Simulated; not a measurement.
# ZnSe: frozen-core PAW against all-electron methods

```
Zn Se
1.0
    -0.02834    2.81963    2.81963
     2.81963   -0.02834    2.81963
     2.81963    2.81963   -0.02834
Zn Se
1 1
Cartesian
  0.0000 0.0000 0.0000
  4.2082 4.2082 4.2082
```

Atoms are numbered in the order listed.

The geometry is COD entry 9008857, unchecked; take it as a test cell. The listed cell was then made from it by scaling, straining or moving an atom.

Methods: DFT, LDA, PAW with the program's default frozen-core files, scalar-relativistic; DFT, LDA, all-electron LAPW, scalar-relativistic.

For PAW: a Γ-centred 8×8×8 k mesh, Fermi–Dirac smearing of 0.03 eV, cutoff 420 eV, no spin polarisation; the PAW files were made with PBE, and the program remakes their frozen cores for this functional. LAPW targets a basis error of 1 meV/atom. The runs share mesh, smearing and spin set-up. Plane-wave (PAW) pressures include the program's estimate of the Pulay term.

Stress and pressure are positive in compression.

The change that made this cell: equal xy, yz and zx engineering shear strains of -1 %.

PAW results:

```tsv
quantity	PAW
pressure (GPa)	-3.37
stress yz (GPa)	0.55
stress xz (GPa)	0.55
stress xy (GPa)	0.55
force on Zn1, x (eV/Å)	0.047
force on Se2, x (eV/Å)	-0.047
band gap (eV)	1.000
```

Question: What does full-potential LAPW give for the same quantities?

Answer: 
```tsv
quantity	LAPW
pressure (GPa)	-3.35
stress yz (GPa)	0.55
stress xz (GPa)	0.55
stress xy (GPa)	0.55
force on Zn1, x (eV/Å)	0.048
force on Se2, x (eV/Å)	-0.048
band gap (eV)	1.000
```

Of two timed runs behind this (inputs of 2 atoms), the shorter took 6.7 s of wall time and the longer 42 s, on one thread of Arm Neoverse V1. Launch command: `dft run input.yaml --threads 1 --pin off --max-ram 3072MiB --backend cpu --events-out ev --progress --plain --runs-dir out`. The hosts were shared, and the program was a development build.
